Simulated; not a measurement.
input.yaml for YAs

```yaml
crystal:
  lattice:
    - [0.0, 2.893, 2.893]
    - [2.893, 0.0, 2.893]
    - [2.893, 2.893, 0.0]
  atoms:
    - { symbol: "Y", position: [0.0, 0.0, 0.0] }
    - { symbol: As, position: [0.5, 0.5, 0.5] }
basis:
  ecutwfc: 630
kpoints:
  mp_grid: { grid: [4, 4, 4] }
hamiltonian:
  xc: pbe
scf:
  occupations: { method: gaussian, width: 0.1 }
output:
  forces: true
  stress: true
  eigenvalues: true
  dos: { projected: true }
```

Command:

```bash
dft run input.yaml --threads 1 --pin off --max-ram 1331MiB --backend cpu --events-out ev --progress --plain --runs-dir out
```

From the log (HF is the Harris–Foulkes energy, dr2 the density residual in eV):

```text
Pseudopotential: Y, paw, valence charge 11, recommended cutoff 420 eV (normal)
Pseudopotential: As, paw, valence charge 15, recommended cutoff 420 eV (normal)
Crystal: 2 atoms, lattice volume = 48.426 Å³
Basis set: ecut = 630 eV, 1807 PW (Γ), exchange–correlation on 72×72×72 points (8 copies of the dense FFT grid, shifted against one another)
Bands: 17, of which v1, the nominal top of the filled ones, is band 13 counted from 1 (12 counted from 0)
Symmetry: 48 space group operations
Space group: Fm-3m (ITA 225), of the structure as read, at distance tolerance 3.6e-5 Å
k-points: 8 of 64
Initial density: superposition of atomic densities, corrected by the library's trained network
SCF iter   1: HF=-8707.903055 eV  Δρ=6.46e-4  dr2=3.35e-4
SCF iter   2: HF=-8707.902886 eV  Δρ=3.80e-4  dr2=6.22e-5
SCF iter   3: HF=-8707.902875 eV  Δρ=1.94e-4  dr2=6.74e-6
SCF iter   4: HF=-8707.902889 eV  Δρ=3.30e-5  dr2=4.79e-7
SCF iter   5: F=-8707.902889 eV  HF=-8707.902889 eV  Δρ=7.31e-6  dr2=2.40e-8
SCF iter   6: F=-8707.902889 eV  HF=-8707.902889 eV  Δρ=1.24e-6  dr2=1.06e-9
SCF 1 converged in 6 iterations: F = -8707.902889 eV  dr2 = 1.06e-9
SCF converged after 6 iterations
Free energy (F): -8707.902889 eV
E sigma→0 (E₀):  -8707.902889 eV
Fermi energy:    10.649125 eV
--- Forces (eV/Å), atoms counted from 1 ---
  atom   1  Y     -0.00000000     0.00000000     0.00000000
  atom   2  As     0.00000000    -0.00000000     0.00000000
--- Stress (GPa, compression-positive) ---
        1.736790       0.000000      -0.000000
        0.000000       1.736790       0.000000
        0.000000       0.000000       1.736790
  P = ⅓ Tr σ = 1.7368 GPa (17.368 kbar)
```

These settings were drawn at random to show what each does; none of the numbers is a converged property of the crystal.

Run times: of two timed runs behind this (PBE single point; inputs of 2 atoms), the shorter took 2 s of wall time and the longer 2.9 s, on one thread (processor not recorded). The program was a development build.
